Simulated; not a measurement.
# How the vibrations of Al$_{3}$Cu change with volume

Theory: DFT PBEsol, scalar-relativistic, plane waves, PAW. Settings: 420 eV plane-wave cutoff, Γ-centred 16×16×6 mesh, Fermi-Dirac smearing of 0.15 eV. No spin polarisation. Phonons by linear response, acoustic sum rule imposed.

The cell, relaxed at this level:
```
Al Cu
1.0
     2.78597    0.00000    0.00000
     0.00000    2.78597    0.00000
     0.00000    0.00000    7.56978
Al Cu
3 1
Cartesian
  0.0000 0.0000 3.7849
  1.3930 1.3930 1.6759
  1.3930 1.3930 5.8939
  0.0000 0.0000 0.0000
```

In a metal, frequencies depend on the k mesh and the smearing, soft modes most.

Cells at 0.98 and 1.02 times the equilibrium volume were relaxed in shape and atoms as far as symmetry leaves them free; γ = −d ln ν / d ln V, modes matched by rank.

**Question.** Give the optical frequencies at Γ (cm⁻¹) at the three volumes and the mode Grüneisen parameters.

**Answer.**
```
0.98 V    V  1.02 V     γ  degeneracy
   106   97      88  4.42           2
   175  168     162  1.93           2
   204  197     190  1.85           1
   215  206     198  1.99           2
   260  251     243  1.67           1
   307  295     283  2.10           1
```

**Question.** What pressures hold the two strained cells, and what bulk modulus follows?

**Answer.** 2.10 GPa at 0.98 V and -1.88 GPa at 1.02 V, so B = −dP/d ln V ≈ 99 GPa.

Wall time of the runs, where recorded: PBEsol fixed-volume relaxation (2 runs, 4 atoms), 41 to 43 s each; PBEsol cell relaxation (4 atoms), 58 s; PBEsol phonon run (3 runs), 2.4 to 3.2 min each. They ran on one thread of various Arm Neoverse and Intel Xeon processors. This isn't a like-for-like benchmark. The hosts were shared, and the program was a development build.
